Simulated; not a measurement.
## MgAu: one input, then a changed one

The cell is COD entry 9008804, as deposited and not checked against the literature; nothing was relaxed. The listed cell was then made from it by scaling, straining or moving an atom.

First run: DFT, PBE, all-electron LAPW, scalar-relativistic.

Command: `dft run input.yaml --threads 1 --pin off --max-ram 2048MiB --backend cpu --events-out ev --progress --plain --runs-dir out` The run took 83 s on 1 thread of Intel(R) Xeon(R) 6975P-C (Granite Rapids), on a shared host, peak memory 1 GiB.

```yaml
crystal:
  lattice:
    - [3.259, 0.0, 0.0]
    - [0.0, 3.259, 0.0]
    - [0.0, 0.0, 3.259]
  atoms:
    - { symbol: Mg, position: [0.5173577785, 0.5173577785, 0.5] }
    - { symbol: Au, position: [0.0, 0.0, 0.0] }
kpoints:
  mp_grid: { grid: [13, 13, 13] }
scf:
  occupations: { method: fermi_dirac, width: 0.05 }
hamiltonian:
  xc: pbe
  pseudopotentials: { kind: all_electron, lapw: { basis_error: 0.00025 } }
output:
  forces: true
  stress: true
  eigenvalues: true
```

Result: converged; pressure 3.96 GPa; largest force 0.283 eV/Å; 10 SCF iterations.

Spin–orbit coupling is left out, though it moves levels of the heavy atoms by tenths of an eV or more.

A second run of a changed input logged this at its end:

```
Error: inconsistent input (scf.occupations.method, magnetization): a σ = 0 step fill (method: fixed, or a smearing width below the step floor) cannot realise an odd electron count (53) without a locked total moment — the per-k integer fill puts the same N_el/2 bands in each spin channel; set magnetization.spin_polarized: true with magnetization.spin_locking.lock_magnetization: hard and an odd magnetization.initial_magnetization (the unpaired electron then fills one channel), or use a smearing method with a finite width, such as fermi_dirac
```

Question: What was wrong with the input?

Answer: Fixed occupations whatever the gap, by this change (others could give a like log):
```diff
@@ -10,5 +10,6 @@
   mp_grid: { grid: [13, 13, 13] }
 scf:
-  occupations: { method: fermi_dirac, width: 0.05 }
+  occupations: { method: fixed }
+  max_iter: 80
 hamiltonian:
   xc: pbe
```
